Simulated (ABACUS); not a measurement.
# Ag2S (Fm-3m) in ABACUS: single point with r2SCAN

Aim: the single point of Ag2S with r2SCAN.

Program: ABACUS 3.10.1. These are calculated values, not measurements. Logs are shortened: lines on timing, memory, paths and dates and some standing lists are left out, and cuts for length are marked.

## 1. The crystal as given

It takes space group Fm-3m (No. 225, cubic). The conventional cell has a = 6.248 Å, b = 6.248 Å, c = 6.248 Å, α = 90.00°, β = 90.00°, γ = 90.00°. Ag (site symmetry -43m) is surrounded by 4 S at 2.71 Å. Around S (site symmetry m-3m) lie 8 Ag at 2.71 Å.

The cell is a database's computed one.

## 2. Single point, r2SCAN

INPUT reads:

```
INPUT_PARAMETERS
suffix              Ag2S
calculation         scf
basis_type          lcao
pseudo_dir          ./
orbital_dir         ./
symmetry            1
dft_functional      MGGA_X_R2SCAN+MGGA_C_R2SCAN
ecutwfc             100
pseudo_rcut         10
nspin               1
nbands              33
ks_solver           scalapack_gvx
smearing_method     fd
smearing_sigma      0.00367493
scf_thr             1e-07
scf_nmax            100
mixing_type         broyden
mixing_beta         0.7
cal_force           1
cal_stress          1
mixing_tau          1
out_mul             1
out_chg             1
out_pot             2
out_elf             1
```

STRU reads:

```
ATOMIC_SPECIES
Ag 107.8682 Ag_ONCV_PBE-1.2.upf
S 32.0600 S_ONCV_PBE-1.2.upf

NUMERICAL_ORBITAL
Ag_confined-atom_7au_3s2p2d1f.orb
S_confined-atom_7au_2s2p1d.orb

LATTICE_CONSTANT
1.8897261246

LATTICE_VECTORS
0.0000000000 3.1239880000 3.1239880000
3.1239880000 0.0000000000 3.1239880000
3.1239880000 3.1239880000 0.0000000000

ATOMIC_POSITIONS
Direct

Ag
0.0
2
0.2500000000 0.2500000000 0.2500000000 1 1 1
0.7500000000 0.7500000000 0.7500000000 1 1 1

S
0.0
1
0.0000000000 0.0000000000 0.0000000000 1 1 1
```

KPT reads:

```
K_POINTS
0
Gamma
5 5 5 0 0 0
```

Potentials or basis: SG15 ONCV 1.2 PBE, DZP LCAO (the cutoffs set its grid).

Run with:

```console
$ OMP_NUM_THREADS=1 mpirun -np 4 abacus > log
```

running log:

```text
ABACUS v3.10.1

               Atomic-orbital Based Ab-initio Computation at UStc

 ------------------------------------------------------------------------------------

 READING GENERAL INFORMATION
                           global_out_dir = OUT.Ag2S/
                           global_in_card = INPUT
                               pseudo_dir = ./
[... 8 lines left out ...]

 READING ATOM TYPE 1
                               atom label = Ag
                      L=0, number of zeta = 3
                      L=1, number of zeta = 2
                      L=2, number of zeta = 2
                      L=3, number of zeta = 1
             number of atom for this type = 2

 READING ATOM TYPE 2
                               atom label = S
                      L=0, number of zeta = 2
                      L=1, number of zeta = 2
                      L=2, number of zeta = 1
             number of atom for this type = 1

                        TOTAL ATOM NUMBER = 3
DIRECT COORDINATES
    atom                   x                   y                   z     mag                  vx                  vy                  vz
taud_Ag1            0.2500000000        0.2500000000        0.2500000000  0.0000        0.0000000000        0.0000000000        0.0000000000
taud_Ag2            0.7500000000        0.7500000000        0.7500000000  0.0000        0.0000000000        0.0000000000        0.0000000000
taud_S1            0.0000000000        0.0000000000        0.0000000000  0.0000        0.0000000000        0.0000000000        0.0000000000

                          Volume (Bohr^3) = 411.486
                             Volume (A^3) = 60.9758

 Lattice vectors: (Cartesian coordinate: in unit of a_0)
                   +0            +3.12399            +3.12399
             +3.12399                  +0            +3.12399
             +3.12399            +3.12399                  +0
 Reciprocal vectors: (Cartesian coordinate: in unit of 2 pi/a_0)
            -0.160052           +0.160052           +0.160052
            +0.160052           -0.160052           +0.160052
            +0.160052           +0.160052           -0.160052
 The esolver type has been set to : ksdft_lcao

                PAO radial cut off (Bohr) = 10

 Read in pseudopotential file is Ag_ONCV_PBE-1.2.upf
                     pseudopotential type = NC
          exchange-correlation functional = PBE
                 nonlocal core correction = 0
                        valence electrons = 19
                                     lmax = 2
                           number of zeta = 0
                     number of projectors = 6
                           L of projector = 0
                           L of projector = 0
                           L of projector = 1
                           L of projector = 1
                           L of projector = 2
                           L of projector = 2
 XC functional updated to : MGGA_X_R2SCAN+MGGA_C_R2SCAN
          exchange-correlation functional = MGGA_X_R2SCAN+MGGA_C_R2SCAN
                PAO radial cut off (Bohr) = 10

 Read in pseudopotential file is S_ONCV_PBE-1.2.upf
                     pseudopotential type = NC
          exchange-correlation functional = PBE
                 nonlocal core correction = 0
                        valence electrons = 6
                                     lmax = 1
                           number of zeta = 0
                     number of projectors = 4
                           L of projector = 0
                           L of projector = 0
                           L of projector = 1
                           L of projector = 1
 XC functional updated to : MGGA_X_R2SCAN+MGGA_C_R2SCAN
          exchange-correlation functional = MGGA_X_R2SCAN+MGGA_C_R2SCAN
     initial pseudo atomic orbital number = 0

 SETUP THE ELECTRONS NUMBER
            electron number of element Ag = 19
      total electron number of element Ag = 38
             electron number of element S = 6
       total electron number of element S = 6
            AUTOSET number of electrons:  = 44
                           occupied bands = 22
                                   NLOCAL = 65
                                   NBANDS = 33
                                   NBANDS = 33
                                   NLOCAL = 65

%%%%%%%%%%%%%%%%%%%%%%%%%%%%%%%%%%%%%%%%%%%%%%%%%%%%%%%%%%%%%%%%%%%%%%%%%%%%%%%%%%%%%%%%%%%%%%%%%%%%%%%%%%
 Warning: the number of valence electrons in pseudopotential > 11 for Ag: [Kr] 4d10 5s1
 Pseudopotentials with additional electrons can yield (more) accurate outcomes, but may be less efficient.
 If you're confident that your chosen pseudopotential is appropriate, you can safely ignore this warning.
%%%%%%%%%%%%%%%%%%%%%%%%%%%%%%%%%%%%%%%%%%%%%%%%%%%%%%%%%%%%%%%%%%%%%%%%%%%%%%%%%%%%%%%%%%%%%%%%%%%%%%%%%%

 SETUP THE PLANE WAVE BASIS
[... 64 lines left out ...]
(for reciprocal lattice: )
                             BRAVAIS TYPE = 2
                     BRAVAIS LATTICE NAME = 02. Cubic I (body-centered)
                                    ibrav = 2
                       right hand lattice = 1
(for k-lattice: )
                             BRAVAIS TYPE = 2
                     BRAVAIS LATTICE NAME = 02. Cubic I (body-centered)
                                    ibrav = 2
                       right hand lattice = 1
                        ROTATION MATRICES = 48
                               nkstot_ibz = 10
K-POINTS REDUCTION ACCORDING TO SYMMETRY
     IBZ    DIRECT_X    DIRECT_Y    DIRECT_Z  WEIGHT  ibz2bz
       1  0.00000000  0.00000000  0.00000000  0.0080       0
       2  0.20000000  0.20000000  0.20000000  0.0640       1
       3  0.40000000  0.40000000  0.40000000  0.0640       2
       4  0.20000000  0.20000000  0.00000000  0.0480       6
       5  0.40000000  0.40000000  0.20000000  0.1920       7
       6 -0.40000000  0.40000000  0.40000000  0.1920       8
       7  0.40000000  0.20000000  0.20000000  0.0960       9
       8  0.40000000  0.40000000  0.00000000  0.0480      12
       9 -0.20000000  0.40000000  0.40000000  0.0960      13
      10 -0.40000000  0.40000000  0.20000000  0.1920      38

                               nkstot now = 10
[... K-POINTS DIRECT COORDINATES: 10 rows ...]

           k-point number in this process = 10
       minimum distributed K point number = 10
[... stars of the k points ...]

[... K-POINTS CARTESIAN COORDINATES: 10 rows ...]

[... K-POINTS DIRECT COORDINATES: 10 rows ...]

 SETUP PLANE WAVES FOR WAVE FUNCTIONS
     energy cutoff for wavefunc (unit:Ry) = 100
              fft grid for wave functions = [ 54, 54, 54 ]
                    number of plane waves = 8609
                         number of sticks = 559

 PARALLEL PW FOR WAVE FUNCTIONS
     PROC   COLUMNS(POT)             PW
        1            139           2152
        2            140           2152
        3            140           2153
        4            140           2152
 --------------- sum -------------------
        4            559           8609

 SET NONLOCAL PSEUDOPOTENTIAL PROJECTORS
[... 6 lines left out ...]

 SETUP SEARCHING RADIUS FOR PROGRAM TO SEARCH ADJACENT ATOMS
                  longest orb rcut (Bohr) = 7
   longest nonlocal projector rcut (Bohr) = 2.72
                     search radius (Bohr) = 19.4
              searching radius is (Bohr)) = 19.4
         searching radius unit is (Bohr)) = 1.89
                         PeriodicBoundary = 1
                        Radius(unit:lat0) = 10.3
                                   glayer = [ 4, 4, 4 ]
                             glayer_minus = [ 3, 3, 3 ]

Find the coordinate range of the input atom(unit:lat0).
                                  min_tau = [ -18.7, -18.7, -18.7 ]
                                  max_tau = [ 23.4, 23.4, 23.4 ]
                                BoxNumber = [ 7, 7, 7 ]

 SETUP EXTENDED REAL SPACE GRID FOR GRID INTEGRATION
                          real space grid = [ 54, 54, 54 ]
                 big cell numbers in grid = [ 27, 27, 27 ]
             meshcell numbers in big cell = [ 2, 2, 2 ]
                        extended fft grid = [ 28, 28, 28 ]
                dimension of extened grid = [ 84, 84, 84 ]
                            UnitCellTotal = 125
              Atom number in sub-FFT-grid = 3
    Local orbitals number in sub-FFT-grid = 65
                                ParaV.nnr = 44321
                                 init_chg = atomic

 LCAO ALGORITHM --------------- ION=   1  ELEC=   1--------------------------------

 Density error is 0.0434794483547
----------------------------------------------------------
     Energy           Rydberg                 eV
----------------------------------------------------------
 E_KohnSham     -595.6867490899      -8104.7340107195
 E_Harris       -586.9846325190      -7986.3356406941
 E_Fermi        0.7739866398         10.5306284770
----------------------------------------------------------
[... 91 lines left out ...]
 Density error is 2.29781790239e-08
----------------------------------------------------------
     Energy           Rydberg                 eV
----------------------------------------------------------
 E_KohnSham     -595.7903128817      -8106.1430683936
 E_KS(sigma->0) -595.7902428793      -8106.1421159621
 E_Harris       -595.7903110112      -8106.1430429450
 E_band         -50.0103841759       -680.4261839606
 E_one_elec     -320.5563015685      -4361.3922311376
 E_Hartree      175.7767054454       2391.5647697251
 E_xc           -59.0558283611       -803.4957658206
 E_Ewald        -391.9547483927      -5332.8179362976
 E_entropy(-TS) -0.0001400048        -0.0019048629
 E_descf        0.0000000000         0.0000000000
 E_exx          0.0000000000         0.0000000000
 E_Fermi        0.8280217405         11.2658137390
----------------------------------------------------------

 charge density convergence is achieved
 final etot is -8106.1430684 eV
 EFERMI = 11.265813739 eV
The vacuum level is 11.851053074 eV

 STATE ENERGY(eV) AND OCCUPATIONS    NSPIN == 1
 1/10 kpoint (Cartesian) = 0.0000 0.0000 0.0000 (1718 pws)
       1       -82.7299      0.0160000
       2       -82.7249      0.0160000
       3       -45.2853      0.0160000
       4       -45.2853      0.0160000
       5       -45.2853      0.0160000
       6       -45.2582      0.0160000
[... 200 lines left out ...]
      32        25.1060        0.00000
      33        28.4705        0.00000

[... levels at 4 further k points ...]

 correction force for each atom along direction 1 is 2.20208e-14
 correction force for each atom along direction 2 is 7.32398e-14
 correction force for each atom along direction 3 is -1.57953e-14
------------------------------------------------------------------------------------------
 TOTAL-FORCE (eV/Angstrom)
------------------------------------------------------------------------------------------
                       Ag1         0.0000000000         0.0000000000         0.0000000000
                       Ag2         0.0000000000         0.0000000000         0.0000000000
                        S1         0.0000000000         0.0000000000         0.0000000000
------------------------------------------------------------------------------------------

----------------------------------------------------------------
 TOTAL-STRESS (KBAR)
----------------------------------------------------------------
       -14.6832843973         0.0000000000         0.0000000000
        -0.0000000000       -14.6832843973         0.0000000000
         0.0000000000         0.0000000000       -14.6832843973
----------------------------------------------------------------
 TOTAL-PRESSURE: -14.683284 KBAR

 --------------------------------------------
 !FINAL_ETOT_IS -8106.1430683935532215 eV
 --------------------------------------------
```

Wall time 18 s (4 MPI ranks of Intel Xeon 6975P-C (Granite Rapids), shared host); peak memory 0.48 GiB.

Results:

| Property | Result |
| --- | --- |
| Free energy | -8106.1431 eV |
| Pressure | -1.5 GPa |
| Band gap on the k mesh | none (metal or under the smearing width) |
| Mulliken charges | Ag +0.29; S -0.59 e |

Caveat: the atomic orbitals were generated for these runs and aren't a published set; Mulliken charges move with the basis; the potentials were made for another functional, which shifts forces and pressure; the basis of atomic orbitals isn't converged, which shifts pressures, moduli and gaps.
